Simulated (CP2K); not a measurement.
Runs of CP2K 2026.2 on HgS. The structure is cubic, space group F-43m (No. 216). The conventional cell has a = 5.852 Å, b = 5.852 Å, c = 5.852 Å, α = 90.00°, β = 90.00°, γ = 90.00°. Hg (site symmetry -43m) is surrounded by 4 S at 2.53 Å. S (site symmetry -43m) is surrounded by 4 Hg at 2.53 Å. Measurements of this composition are mostly on another form, of space group No. 152.

```csv
potentials or basis,ADDED_MOS,gap on the mesh (eV),pressure (GPa)
"POTENTIAL_UZH Hg GTH-PBE-q12, S GTH-PBE-q6; TZVP-MOLOPT-PBE-GTH basis",[10],none,5.1
"POTENTIAL_UZH Hg GTH-PBE-q12, S GTH-PBE-q6; TZV2P-MOLOPT-PBE-GTH basis",[10],none,4.7
"GTH_POTENTIALS Hg GTH-PBE-q12, S GTH-PBE-q6; SZV-MOLOPT-SR-GTH basis",[4],none,4.7
"POTENTIAL_UZH Hg GTH-PBE-q12, S GTH-PBE-q6; ccGRB-D basis",[10],none,(a)
"GTH_POTENTIALS Hg GTH-PBE-q12, S GTH-PBE-q6; TZVP-MOLOPT-SR-GTH, TZVP-MOLOPT-GTH basis",[10],none,5.0
```

Alike in all rows: task atomic charges; level PBE; no spin polarisation; cell as given; k mesh 8 × 8 × 8; smearing fermi-dirac 0.05 eV.

Q: Fill in the values left out.

A: (a) 5.7.

Caveats: the basis of atomic orbitals isn't converged, which shifts pressures, moduli and gaps; a minimal basis gives rough bond lengths, pressures and levels (some runs).

A k mesh can miss the band edges, and the runs leave out spin-orbit coupling on Hg.

A gap of «none» marks a metal or a gap under the smearing width.

Cost: 5 timed runs behind this (inputs of 2 atoms) took 6.4 to 36 s of wall time each (median 26 s), on one thread of Arm Neoverse V2. Launch command: `OMP_NUM_THREADS=1 cp2k.psmp -i hgs_charges.inp -o hgs_charges.out`. The hosts were shared with other jobs.
